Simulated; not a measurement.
BP: stiffness from a series of strains

```
CELL_PARAMETERS angstrom
0.00000 2.26900 2.26900
2.26900 0.00000 2.26900
2.26900 2.26900 0.00000
ATOMIC_POSITIONS crystal
B 0.00000 0.00000 0.00000
P 0.75000 0.75000 0.75000
```

Atom numbers follow the list: B1, P2.

The cell is COD entry 9008835, as deposited and not checked against the literature; nothing was relaxed.

Computed with DFT, PBE, all-electron LAPW, scalar-relativistic.

Numerical set-up: a Γ-centred 15×15×15 k mesh, Fermi–Dirac smearing of 0.05 eV, basis error target 1 meV/atom, no spin polarisation.

The strain is applied along the Cartesian axes of the cell as listed (γ is the engineering shear, twice εxy = εyz = εzx). Fractional coordinates are held (clamped ions).

σ is the change of stress from the unstrained cell, whose pressure is 1.09 GPa (positive in compression); in σ tension is positive, so slopes are stress–strain coefficients at that pressure.

Only quantities that a quadratic follows smoothly over the whole series are listed; rougher ones are left out.

```
      γ  σxy (GPa)
-0.0300      -6.53
-0.0200      -4.27
 0.0000       0.00
 0.0100       2.03
 0.0200       4.00
 0.0300       5.90
```

Fit the series and read off the stiffness at zero strain.

Least-squares fits y = p0 + p1 x + p2 x² to the rows give σxy (GPa): p1 = 207, p2 = -350. So C44 (clamped ions) = 207 GPa.

One run, at γ = -0.0100, is withheld. Predict its row.

The fits give -2.10; the run gave -2.10.

Cost: 7 timed runs behind this (inputs of 2 atoms) needed 14 to 40 s of wall time each (median 30 s), on one thread of Intel Xeon Platinum 8375C (Ice Lake) or Intel Xeon Platinum 8488C (Sapphire Rapids), where recorded. Launch command of the longest: `dft run input.yaml --threads 1 --pin off --max-ram 3072MiB --backend cpu --events-out ev --progress --plain --runs-dir out`. Some hosts were shared, and the program was a development build.
